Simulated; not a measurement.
## Varying the input for ScIn₃

The reference input for the program (plane-wave DFT with PAW):

```yaml
crystal:
  lattice:
    - [4.46, 0.0, 0.0]
    - [0.0, 4.46, 0.0]
    - [0.0, 0.0, 4.46]
  atoms:
    - { symbol: Sc, position: [0.0, 0.0, 0.0] }
    - { symbol: In, position: [0.0, 0.5, 0.5] }
    - { symbol: In, position: [0.5, 0.0, 0.5] }
    - { symbol: In, position: [0.5, 0.5, 0.0] }
basis:
  ecutwfc: 420
kpoints:
  mp_grid: { grid: [4, 4, 4] }
hamiltonian:
  xc: pbe
scf:
  occupations: { method: gaussian, width: 0.1 }
output:
  forces: true
  stress: true
  eigenvalues: true
```

Command:

```bash
dft run input.yaml --threads 1 --pin off --max-ram 1331MiB --backend cpu --events-out ev --progress --plain --runs-dir out
```

The run converges in 7 SCF iterations on 10 irreducible k-points: pressure 4.09 GPa, no gap.

Settings here are deliberately varied, not converged. Each trial's input is given as a difference from the reference's; energies are extrapolated to zero smearing where there is one, and pressure is positive in compression.

Trial 1:

```diff
 crystal:
+  symmetry: { detect: true }
 kpoints:
-  mp_grid: { grid: [4, 4, 4] }
+  mp_grid: { grid: [1, 1, 1] }
 hamiltonian:
-  xc: pbe
+  xc: lda
 scf:
+  mixing: { algorithm: anderson }
+  max_iter: 98
```

The run converges in 8 SCF iterations on 1 irreducible k-point: pressure 1.25 GPa, gap on the sampled k-points 2.10 eV (the reference is a metal, so it comes from the sampling or the changed settings).

Trial 2:

```diff
 hamiltonian:
+  hubbard: { sites: [{ species: In, l: d, u: 6.1, j: 0.61 }] }
 scf:
+  max_iter: 20
```

The run converges in 8 SCF iterations on 10 irreducible k-points: pressure 4.80 GPa, no gap. It warns that the count of filled bands differs between k-points. Under a U the state reached may not be the lowest.

Trial 3:

```diff
 basis:
-  ecutwfc: 420
+  ecutwfc: 290
 kpoints:
-  mp_grid: { grid: [4, 4, 4] }
+  mp_grid: { grid: [2, 2, 2] }
 hamiltonian:
+  hubbard: { sites: [{ species: In, l: d, u_eff: 4.7 }] }
 scf:
-  occupations: { method: gaussian, width: 0.1 }
+  occupations: { method: cold, width: 0.065 }
+  algorithm: density_mixing
+  convergence: { dr2_threshold: "1e-9 eV" }
+  max_iter: 60
 output:
+  dos: { method: smearing }
```

The run converges in 9 SCF iterations on 4 irreducible k-points: pressure 5.72 GPa, no gap. It warns that the cutoff lies under the recommended one, 420 eV for these potentials; that the count of filled bands differs between k-points; that the SCF threshold is loose for the stress.

Trial 4:

```diff
 basis:
-  ecutwfc: 420
+  ecutwfc: 520
```

The run converges in 7 SCF iterations on 10 irreducible k-points: energy 1.15 meV per atom below the reference, pressure 4.08 GPa, no gap.

Trial 5 (volume scaled):

```diff
 crystal:
   lattice:
-    - [4.46, 0.0, 0.0]
-    - [0.0, 4.46, 0.0]
-    - [0.0, 0.0, 4.46]
+    - [4.518690941, 0.0, 0.0]
+    - [0.0, 4.518690941, 0.0]
+    - [0.0, 0.0, 4.518690941]
 hamiltonian:
-  xc: pbe
+  xc: lda
 scf:
+  lower_state_search: "off"
```

The run converges in 6 SCF iterations on 10 irreducible k-points: pressure -4.49 GPa, no gap.

Trial 6:

```diff
 basis:
-  ecutwfc: 420
+  ecutwfc: 500
 kpoints:
-  mp_grid: { grid: [4, 4, 4] }
+  mp_grid: { grid: [5, 1, 2] }
 hamiltonian:
-  xc: pbe
+  xc: r2scan
 scf:
-  occupations: { method: gaussian, width: 0.1 }
+  occupations: { method: tetrahedron }
+  max_iter: 30
+  convergence: { dr2_threshold: "1e-8 eV" }
 output:
+  populations: true
```

The run converges in 8 SCF iterations on 6 irreducible k-points: pressure 6.26 GPa, gap on the sampled k-points 0.29 eV (the reference is a metal, so it comes from the sampling or the changed settings). It warns that the printed bands weren't solved further after the SCF; that the SCF threshold is loose for the stress; that the mesh lowers the symmetry; that forces and stress under tetrahedra may miss the energy's slope.

Wall times with 4 atoms in the input: LDA single point (2 runs), 1.6 to 3.8 s each; PBE single point (2 runs), 4.3 to 5.4 s each; PBE+U single point (2 runs), 3.9 to 7.8 s each; r2SCAN single point, 13 s. They ran on one thread (processor not recorded). Each time covers all that its run computed. The program was a development build.
